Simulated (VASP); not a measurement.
# VH2 (Fm-3m) in VASP: notebook

The runs below take VH2 through single point, with PBEsol.

Everything below comes from runs of VASP 6.6.1. Logs are shortened: lines on timing, memory, paths and dates and some standing lists are left out, and cuts for length are marked.

### 1 The structure

It takes space group Fm-3m (No. 225, cubic). Conventional cell: a = 4.271 Å, b = 4.271 Å, c = 4.271 Å, α = 90.00°, β = 90.00°, γ = 90.00°. Around V (site symmetry m-3m) lie 8 H at 1.85 Å. Around H (site symmetry -43m) lie 4 V at 1.85 Å.

### 2 Single point, PBEsol, collinear spin, ferromagnetic start

Contents of INCAR:

```
PREC     = Accurate       # precision mode
ENCUT    = 250            # plane-wave cutoff, eV
EDIFF    = 1E-6           # SCF threshold, eV
ISMEAR   = 0              # smearing method
SIGMA    = 0.05           # smearing width, eV
LREAL    = F              # projectors in reciprocal space
LASPH    = T              # aspherical terms in the spheres
NELM     = 100            # most SCF steps
ALGO     = Normal         # electronic algorithm
ISIF     = 2              # what is computed and relaxed
LWAVE    = F              # write WAVECAR
LCHARG   = F              # write CHGCAR
ISPIN    = 2              # spin polarisation
MAGMOM   = 2 0 0          # initial moments
LORBIT   = 11             # projections on sites
LMAXMIX  = 4              # l up to which the mixer works
GGA      = PS             # functional
NBANDS   = 18             # bands
ADDGRID  = F
```

Contents of KPOINTS:

```
Automatic mesh
0
Gamma
  5 5 5
```

Contents of POSCAR:

```
VH2
1.0
    0.0000000000      2.1355000000      2.1355000000
    2.1355000000      0.0000000000      2.1355000000
    2.1355000000      2.1355000000      0.0000000000
V H
1 2
Direct
    0.0000000000      0.0000000000      0.0000000000
    0.7500000000      0.7500000000      0.7500000000
    0.2500000000      0.2500000000      0.2500000000
```

Potentials or basis: VASP PAW PBE potentials, release 64 (V_sv, H).

Started as:

```console
> cat potpaw_PBE.64/V_sv/POTCAR potpaw_PBE.64/H/POTCAR > POTCAR
> mpirun -np 1 vasp_std > vasp.out
```

OUTCAR:

```text
PREC = Accurate
   ENCUT = 250
   EDIFF = 1E-6
   ISMEAR = 0
   LREAL = F
   LASPH = T
   NELM = 100
   ISIF = 2
   ISPIN = 2
   LORBIT = 11
   GGA = PS

 Found     10 irreducible k-points:

 Following reciprocal coordinates:
            Coordinates               Weight
  0.000000  0.000000  0.000000      1.000000
  0.200000  0.000000  0.000000      8.000000
  0.400000  0.000000  0.000000      8.000000
  0.200000  0.200000  0.000000      6.000000
  0.400000  0.200000  0.000000     24.000000
 -0.400000  0.200000  0.000000     24.000000
   k-points           NKPTS =     10   k-points in BZ     NKDIM =     10   number of bands    NBANDS=     18
   number of dos      NEDOS =    301   number of ions     NIONS =      3
   total plane-waves  NPLWV =   4096
   dimension x,y,z NGX =    16 NGY =   16 NGZ =   16
   dimension x,y,z NGXF=    32 NGYF=   32 NGZF=   32
   ions per type =               1   2
   NGX,Y,Z   is equivalent  to a cutoff of   8.81,  8.81,  8.81 a.u.
   NGXF,Y,Z  is equivalent  to a cutoff of  17.62, 17.62, 17.62 a.u.
 SYSTEM =  unknown system
   PREC   = accura    normal or accurate (medium, high low for compatibility)
   ISTART =      0    job   : 0-new  1-cont  2-samecut
   ICHARG =      2    charge: 1-file 2-atom 10-const
   ISPIN  =      2    spin polarized calculation?
   LNONCOLLINEAR =      F non collinear calculations
   LSORBIT =      F    spin-orbit coupling
   LASPH  =      T    aspherical Exc in radial PAW
   ENCUT  =  250.0 eV  18.37 Ry    4.29 a.u.   3.89  3.89  3.89*2*pi/ulx,y,z
   NELM   =    100;   NELMIN=  2; NELMDL= -5     # of ELM steps
   EDIFF  = 0.1E-05   stopping-criterion for ELM
   LREAL  =      F    real-space projection
   EDIFFG = 0.1E-04   stopping-criterion for IOM
   NSW    =      0    number of steps for IOM
   IBRION =     -1    ionic relax: 0-MD 1-quasi-New 2-CG
   NFREE  =      0    steps in history (QN), initial steepest desc. (CG)
   ISIF   =      2    stress and relaxation
   ISYM   =      2    0-nonsym 1-usesym 2-fastsym
   POTIM  = 0.5000    time-step for ionic-motion
   TEBEG  =    0.0;   TEEND  =   0.0 temperature during run
   PSTRESS=    0.0 pullay stress
   NELECT =      15.0000    total number of electrons
   NUPDOWN=      -1.0000    fix difference up-down
   EMIN   =  10.00;   EMAX   =-10.00  energy-range for DOS
   EFERMI =   0.00;   METHOD = LEGACY
   ISMEAR =     0;   SIGMA  =   0.05  broadening in eV -4-tet -1-fermi 0-gaus
   EFERMI_NEDOS =   21; number of points for ismear=-14 and -15
   IALGO  =     38    algorithm
   IMIX   =      4    mixing-type and parameters
     AMIX     =   0.40;   BMIX     =  1.00
     AMIX_MAG =   1.60;   BMIX_MAG =  1.00
  volume/ion in A,a.u.               =       6.49        43.81
  Fermi-wavevector in a.u.,A,eV,Ry     =   1.500591  2.835706 30.637237  2.251773
  Thomas-Fermi vector in A             =   2.612072
   LORBIT       =     11    0 simple, 1 ext, 2 COOP (PROOUT), +10 PAW based schemes
   GGA     = PS    functional components
   LHFCALC =     F    Hartree Fock is set to
   AEXX    =    0.0000 exact exchange contribution
   IVDW    =     0    specifies the selected vdW correction
   LEPSILON=     F    determine dielectric tensor
   LRPA    =     F    only Hartree local field effects (RPA)
 spin polarized calculation
 Gauss-broadening in eV      SIGMA  =   0.05
  energy-cutoff  :      250.00
  volume of cell :       19.48
 maximum number of plane-waves:       183
   NGX =  7   NGY =  7   NGZ =  7

 number of electron      14.9999959 magnetization       0.6159920

 Free energy of the ion-electron system (eV)
  ---------------------------------------------------
  ext. energy  EPLUGINS =         0.00000000
  ---------------------------------------------------
  free energy    TOTEN  =       -16.93627985 eV

  energy without entropy =      -16.93563448  energy(sigma->0) =      -16.93595716

 E-fermi :   7.9415     XC(G=0): -12.2786

 val. band max:        7.8374035028   @ k =   0.2000   0.2000   0.0000
 cond. band min:       8.0031101199   @ k =  -0.4000   0.2000   0.0000
 fundamental gap:      0.1657066171
 Fermi energy:         7.9414776573

 spin component 1

 k-point     1 :       0.0000    0.0000    0.0000
  band No.  band energies     occupation
      1     -56.6380      1.00000
      2     -30.4346      1.00000
      3     -30.4346      1.00000
      4     -30.4345      1.00000
      5      -3.3922      1.00000
      6       6.7982      1.00000
      7       6.7982      1.00000
      8       6.7983      1.00000
      9       8.3977      0.00000
     10       8.3977      0.00000
     11       9.2646      0.00000
     12      23.7791      0.00000
     13      24.8827      0.00000
     14      24.8827      0.00000
     15      24.8828      0.00000
     16      27.1387      0.00000
     17      27.1387      0.00000
     18      27.1387      0.00000

 k-point     2 :       0.2000    0.0000    0.0000
  band No.  band energies     occupation
      1     -56.6202      1.00000
      2     -30.5371      1.00000
      3     -30.4462      1.00000
      4     -30.4462      1.00000
      5      -2.4030      1.00000
      6       4.4775      1.00000
      7       7.0649      1.00000
      8       7.0649      1.00000
      9       8.3306      0.00000
     10       8.3306      0.00000
     11      11.9440      0.00000
     12      18.9556      0.00000
     13      22.7364      0.00000
     14      24.2099      0.00000
     15      24.2099      0.00000
     16      27.1139      0.00000
     17      27.1140      0.00000
     18      31.4449      0.00000

 k-point     3 :       0.4000    0.0000    0.0000
  band No.  band energies     occupation
      1     -56.5926      1.00000
      2     -30.7192      1.00000
      3     -30.4650      1.00000
      4     -30.4650      1.00000
      5      -0.3100      1.00000
      6       2.6589      1.00000
      7       6.9588      1.00000
      8       6.9588      1.00000
      9       8.9788      0.00000
     10       8.9788      0.00000
     11      12.2874      0.00000
     12      15.8843      0.00000
     13      21.7891      0.00000
     14      22.5348      0.00000
     15      22.5348      0.00000
     16      25.8546      0.00000
     17      25.8546      0.00000
     18      35.1892      0.00000

 k-point     4 :       0.2000    0.2000    0.0000
  band No.  band energies     occupation
      1     -56.6137      1.00000
      2     -30.5248      1.00000
      3     -30.4687      1.00000
      4     -30.4686      1.00000
      5      -2.0491      1.00000
      6       3.9621      1.00000
      7       7.4039      1.00000
      8       7.4039      1.00000
      9       7.4807      1.00000
     10       8.6711      0.00000
     11      12.6392      0.00000
     12      19.3382      0.00000
     13      20.8501      0.00000
     14      20.8501      0.00000
     15      25.3914      0.00000
     16      29.0594      0.00000
     17      29.6925      0.00000
     18      29.6925      0.00000

 k-point     5 :       0.4000    0.2000    0.0000
  band No.  band energies     occupation
      1     -56.5907      1.00000
      2     -30.6687      1.00000
      3     -30.5076      1.00000
      4     -30.4925      1.00000
      5      -0.1745      1.00000
      6       2.5627      1.00000
      7       6.3547      1.00000
      8       7.6359      1.00000
      9       8.6505      0.00000
     10       9.1159      0.00000
     11      13.1799      0.00000
     12      16.9102      0.00000
     13      18.0349      0.00000
     14      19.2033      0.00000
     15      25.8386      0.00000
     16      28.2314      0.00000
     17      29.5090      0.00000
     18      30.4806      0.00000

 k-point     6 :      -0.4000    0.2000    0.0000
  band No.  band energies     occupation
      1     -56.5820      1.00000
      2     -30.7091      1.00000
      3     -30.5507      1.00000
      4     -30.4859      1.00000
      5       0.7888      1.00000
      6       2.2380      1.00000
      7       6.0652      1.00000
      8       7.4907      1.00000
      9       8.8869      0.00000
     10       9.8863      0.00000
     11      11.6819      0.00000
     12      15.8078      0.00000
     13      17.7796      0.00000
     14      20.3255      0.00000
     15      24.2146      0.00000
     16      28.1372      0.00000
     17      30.9490      0.00000
     18      33.0430      0.00000

 [... further k-points ...]

 spin component 2

 k-point     1 :       0.0000    0.0000    0.0000
  band No.  band energies     occupation
      1     -56.0754      1.00000
      2     -29.8750      1.00000
      3     -29.8750      1.00000
      4     -29.8750      1.00000
      5      -3.2647      1.00000
      6       7.2257      1.00000
      7       7.2257      1.00000
      8       7.2257      1.00000
      9       9.0058      0.00000
     10       9.0058      0.00000
     11       9.2424      0.00000
     12      23.7636      0.00000
     13      25.0968      0.00000
     14      25.0968      0.00000
     15      25.0968      0.00000
     16      27.3831      0.00000
     17      27.3831      0.00000
     18      27.3831      0.00000

 k-point     2 :       0.2000    0.0000    0.0000
  band No.  band energies     occupation
      1     -56.0575      1.00000
      2     -29.9803      1.00000
      3     -29.8869      1.00000
      4     -29.8869      1.00000
      5      -2.2766      1.00000
      6       4.7089      1.00000
      7       7.5072      1.00000
      8       7.5072      1.00000
      9       8.9189      0.00000
     10       8.9189      0.00000
     11      12.1454      0.00000
     12      19.0938      0.00000
     13      22.9019      0.00000
     14      24.4749      0.00000
     15      24.4749      0.00000
     16      27.3122      0.00000
     17      27.3122      0.00000
     18      31.7512      0.00000

 k-point     3 :       0.4000    0.0000    0.0000
  band No.  band energies     occupation
      1     -56.0295      1.00000
      2     -30.1667      1.00000
      3     -29.9062      1.00000
      4     -29.9062      1.00000
      5      -0.1685      1.00000
      6       2.7935      1.00000
      7       7.4434      1.00000
      8       7.4434      1.00000
      9       9.5318      0.00000
     10       9.5318      0.00000
     11      12.6934      0.00000
     12      15.9566      0.00000
     13      21.9465      0.00000
     14      22.7784      0.00000
     15      22.7784      0.00000
     16      26.1070      0.00000
     17      26.1070      0.00000
     18      35.3424      0.00000

 k-point     4 :       0.2000    0.2000    0.0000
  band No.  band energies     occupation
      1     -56.0510      1.00000
      2     -29.9681      1.00000
      3     -29.9098      1.00000
      4     -29.9098      1.00000
      5      -1.9238      1.00000
      6       4.1947      1.00000
      7       7.8374      0.99838
      8       7.8374      0.99838
      9       8.0277      0.00736
     10       9.2868      0.00000
     11      12.8466      0.00000
     12      19.4678      0.00000
     13      21.1192      0.00000
     14      21.1193      0.00000
     15      25.7060      0.00000
     16      29.2687      0.00000
     17      29.8491      0.00000
     18      29.8491      0.00000

 k-point     5 :       0.4000    0.2000    0.0000
  band No.  band energies     occupation
      1     -56.0275      1.00000
      2     -30.1150      1.00000
      3     -29.9498      1.00000
      4     -29.9341      1.00000
      5      -0.0481      1.00000
      6       2.7485      1.00000
      7       6.8131      1.00000
      8       8.1174      0.00000
      9       9.1248      0.00000
     10       9.6939      0.00000
     11      13.5253      0.00000
     12      17.1153      0.00000
     13      18.2754      0.00000
     14      19.4649      0.00000
     15      26.0473      0.00000
     16      28.4563      0.00000
     17      29.7097      0.00000
     18      30.6887      0.00000

 k-point     6 :      -0.4000    0.2000    0.0000
  band No.  band energies     occupation
      1     -56.0187      1.00000
      2     -30.1561      1.00000
      3     -29.9939      1.00000
      4     -29.9274      1.00000
      5       0.9428      1.00000
      6       2.3663      1.00000
      7       6.4966      1.00000
      8       8.0031      0.04065
      9       9.4142      0.00000
     10      10.3798      0.00000
     11      12.1086      0.00000
     12      16.0766      0.00000
     13      17.9516      0.00000
     14      20.5937      0.00000
     15      24.3922      0.00000
     16      28.3607      0.00000
     17      31.1497      0.00000
     18      33.2193      0.00000

 [... further k-points ...]

------------------------ aborting loop because EDIFF is reached ----------------------------------------

  FORCE on cell =-STRESS in cart. coord.  units (eV):
  Direction    XX          YY          ZZ          XY          YZ          ZX
  --------------------------------------------------------------------------------------
  -------------------------------------------------------------------------------------
  Total       -3.5189576     -3.5189576     -3.5189576     -0.0000000     -0.0000000     -0.0000000
  in kB     -289.4648853   -289.4648853   -289.4648853     -0.0000000     -0.0000000     -0.0000000
  external PRESSURE =    -289.4648853 kB  Pullay stress =       0.0000000 kB

 VOLUME and BASIS-vectors are now :
 -----------------------------------------------------------------------------
  energy-cutoff  :      250.00
  volume of cell :       19.48
      direct lattice vectors                 reciprocal lattice vectors
     0.000000000  2.135500000  2.135500000    -0.234137204  0.234137204  0.234137204
     2.135500000  0.000000000  2.135500000     0.234137204 -0.234137204  0.234137204
     2.135500000  2.135500000  0.000000000     0.234137204  0.234137204 -0.234137204

 POSITION                                       TOTAL-FORCE (eV/Angst)
 -----------------------------------------------------------------------------------
      0.00000      0.00000      0.00000        -0.000000     -0.000000     -0.000000
      3.20325      3.20325      3.20325        -0.000000     -0.000000      0.000000
      1.06775      1.06775      1.06775         0.000000      0.000000      0.000000
 -----------------------------------------------------------------------------------
    total drift:                                0.000000     -0.000000     -0.000000

  FREE ENERGIE OF THE ION-ELECTRON SYSTEM (eV)
  ---------------------------------------------------
  free  energy   TOTEN  =       -16.9362798485 eV

  energy  without entropy=      -16.9356344809  energy(sigma->0) =      -16.93595716

 total charge

# of ion       s       p       d       tot
------------------------------------------
    1        2.211   6.242   3.178  11.631
    2        0.565   0.024   0.000   0.588
    3        0.565   0.024   0.000   0.588
--------------------------------------------------
tot          3.340   6.289   3.178  12.808

 magnetization (x)

# of ion       s       p       d       tot
------------------------------------------
    1        0.002   0.003   0.572   0.578
    2       -0.008   0.002   0.000  -0.005
    3       -0.008   0.002   0.000  -0.005
--------------------------------------------------
tot         -0.014   0.008   0.572   0.567
```

Wall time 2.5 s (1 thread of AMD EPYC 9R45 (Zen 5), shared host); peak memory 0.08 GiB.

The run converged, but a check on its numbers failed (symmetry, net force, bounds or a known fault of this set-up), so they aren't taken as properties of the crystal.

Caveat: the k mesh is coarse (spacing up to 0.51 Å⁻¹), so the values aren't converged; the cutoff lies under the usual one of these potentials, so the numbers hold a large basis-set error; the pressure on the cell as given is tens of GPa; the PAW data sets were made with another functional, which shifts forces and pressure a little.

### 3 Single point, PBEsol, collinear spin, ferromagnetic start

INCAR is that of step 2.

KPOINTS is that of step 2.

Contents of POSCAR:

```
VH2
1.0
    0.0000000000      2.1355000000      2.1355000000
    2.1355000000      0.0000000000      2.1355000000
    2.1355000000      2.1355000000      0.0000000000
V H
1 2
Direct
    0.0461010000     -0.0262600000     -0.0131470000
    0.7548850000      0.7642400000      0.7593950000
    0.2340980000      0.2684520000      0.2434820000
```

Potentials or basis: VASP PAW PBE potentials, release 64 (V_sv, H).

Started as:

```console
> cat potpaw_PBE.64/V_sv/POTCAR potpaw_PBE.64/H/POTCAR > POTCAR
> mpirun -np 1 vasp_std > vasp.out
```

It took 7.4 s on 1 thread of AMD EPYC 9R45 (Zen 5), shared host; peak memory 0.09 GiB.

The run converged, but a check on its numbers failed (symmetry, net force, bounds or a known fault of this set-up), so they aren't taken as properties of the crystal.

Caveat: the k mesh is coarse (spacing up to 0.51 Å⁻¹), so the values aren't converged; the cutoff lies under the usual one of these potentials, so the numbers hold a large basis-set error; the PAW data sets were made with another functional, which shifts forces and pressure a little.

### 4 Single point, PBEsol, collinear spin, ferromagnetic start

INCAR, as its differences from that of step 3:

```diff
@@ -1,3 +1,3 @@
 PREC     = Accurate       # precision mode
-ENCUT    = 250            # plane-wave cutoff, eV
+ENCUT    = 400            # plane-wave cutoff, eV
 EDIFF    = 1E-6           # SCF threshold, eV
```

Contents of KPOINTS:

```
Automatic mesh
0
Gamma
  4 4 4
```

Contents of POSCAR:

```
VH2
1.0
    0.0000000000      2.1355000000      2.1355000000
    2.1355000000      0.0000000000      2.1355000000
    2.1355000000      2.1355000000      0.0000000000
V H
1 2
Direct
    0.0000000000      0.0000000000      0.0000000000
    0.7500000000      0.7500000000      0.7500000000
    0.2500000000      0.2500000000      0.2500000000
```

Started as:

```console
> cat potpaw_PBE.64/V_sv/POTCAR potpaw_PBE.64/H/POTCAR > POTCAR
> mpirun -np 1 vasp_std > vasp.out
```

Wall time 3.2 s (1 thread of AMD EPYC 9R45 (Zen 5), shared host); peak memory 0.1 GiB.

The run converged, but some of its settings lie outside the range that counts as converged, so its numbers aren't taken as properties of the crystal.

What came out:

| Item | Value |
| --- | --- |
| Free energy | -16.9211 eV |
| Pressure | -12.3 GPa |
| Band gap on the k mesh | none (metal or under the smearing width) |
| Net moment | 0.59 μB per cell |
| Site moments | V +0.56; H -0.01 μB |
| Valence electrons inside the program's atomic spheres | V 11.59; H 0.59 |

Caveat: the k mesh is coarse (spacing up to 0.64 Å⁻¹), so the values aren't converged; the PAW data sets were made with another functional, which shifts forces and pressure a little.

(Continued in part 2 of 2.)
